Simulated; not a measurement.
# MnPd (P4/mmm): convergence test of the plane-wave cutoff in Python

How high a cutoff does MnPd (P4/mmm) need? Wanted for MnPd (P4/mmm): a convergence test of the plane-wave cutoff.

Computed with an electronic-structure code through its Python package. Level of theory: DFT LDA, plane waves, PAW.

### Step 1. The system

It takes space group P4/mmm (No. 123, tetragonal). Conventional cell: a = 2.877 Å, b = 2.877 Å, c = 3.585 Å, α = 90.00°, β = 90.00°, γ = 90.00°. Mn (site symmetry 4/mmm) is surrounded by 8 Pd at 2.71 Å and 4 Mn at 2.88 Å. Around Pd (site symmetry 4/mmm) lie 8 Mn at 2.71 Å and 4 Pd at 2.88 Å.

The script holds or builds the structure itself.

### Step 2. Script

File ecut_mnpd.py:

```python
"""Convergence of MnPd with the plane-wave cutoff."""

import logging
import sys
import warnings

import dft as az
import numpy as np
from tabulate import tabulate

logging.basicConfig(stream=sys.stdout, format="%(levelname)s:%(name)s:%(message)s")
log = logging.getLogger("dft_job")
log.setLevel(logging.INFO)

warnings.simplefilter("ignore", az.DeckWarning)

vectors = np.array([
    [2.877, 0.0, 0.0],
    [0.0, 2.877, 0.0],
    [0.0, 0.0, 3.585],
])
structure = (
    az.Lattice.of(vectors)
    .atom("Mn", (0.0, 0.0, 0.0))
    .atom("Pd", (0.5, 0.5, 0.5))
    .moments(Mn=5.2)
)

base = structure.calculation()
base = base.spin("collinear")
base = base.occupations("fermi_dirac", width=0.1)
base = base.functional("LDA")
base = base.kpoints(spacing=0.2)

rows = []
for value in [250, 325, 400, 475, 550, 625]:
    rep = base.basis(value).run(threads=1, pin="off").report
    rows.append((value, rep["free_energy_ev"] / len(rep["lattice"]["sites"]), rep["n_iterations"], rep["magnetization_mub"], rep["n_pw"]))

print(tabulate(rows, headers=["cutoff (eV)", "F/atom (eV)", "iterations", "moment (muB)", "plane waves"], floatfmt=".4f", tablefmt="github"))

# differences from the last row
for row in rows[:-1]:
    shift = 1000 * (row[1] - rows[-1][1])
    log.info(f"{row[0]}: {shift:+.2f} meV/atom" + ("  (within 5 meV)" if abs(shift) < 5 else ""))
```

### Step 3. The run

Started as:

```
$ python ecut_mnpd.py
```

Standard output:

```text
|   cutoff (eV) |   F/atom (eV) |   iterations |   moment (muB) |   plane waves |
|---------------|---------------|--------------|----------------|---------------|
|           250 |    -5341.1779 |           12 |         4.2740 |           269 |
|           325 |    -5342.7488 |           12 |         4.2653 |           387 |
|           400 |    -5342.8057 |           12 |         4.2617 |           543 |
|           475 |    -5342.8068 |           12 |         4.2619 |           709 |
|           550 |    -5342.8073 |           12 |         4.2621 |           861 |
|           625 |    -5342.8077 |           12 |         4.2622 |          1035 |
INFO:dft_job:250: +1629.79 meV/atom
INFO:dft_job:325: +58.93 meV/atom
INFO:dft_job:400: +1.99 meV/atom  (within 5 meV)
INFO:dft_job:475: +0.90 meV/atom  (within 5 meV)
INFO:dft_job:550: +0.41 meV/atom  (within 5 meV)
```

Run time: 54 s. Hardware: 1 thread of Arm Neoverse V2, shared host; peak memory 0.56 GiB.

### Step 4. The engine's runs

The 6 runs, in the order started:

```tsv
run	cutoff (eV)	energy from run 6 (meV/atom)	moment (μB/cell)	SCF cycles	CPU time (s)
1	250	1629.79	4.27	12	4.6
2	325	58.93	4.27	12	6.5
3	400	1.99	4.26	12	7.5
4	475	0.90	4.26	12	10
5	550	0.41	4.26	12	11
6	625	0.00	4.26	12	13
```

Energies are free energies F = E - TS of the smeared occupations. 

### Step 5. Results

```
                              quantity           value
                         runs compared               6
       last run but one, from the last  +0.41 meV/atom
within 5 meV/atom of the last run from             400
```

Runs 1, 2, 3: each has a cutoff under the recommended one; the sweep itself shows how far that matters. From 400 eV on it stays within 5 meV an atom of the value at 625 eV; the first row (250 eV) is off by 1629.8 meV and the last but one by 0.41 meV. The energy falls steadily, as expected when plane waves are added. The last run costs about 2.8 times the first. Reading the output:
- Shifts are counted from the last row, which is itself no proven limit.
- The script silences the warnings on its input, which a real study should read.
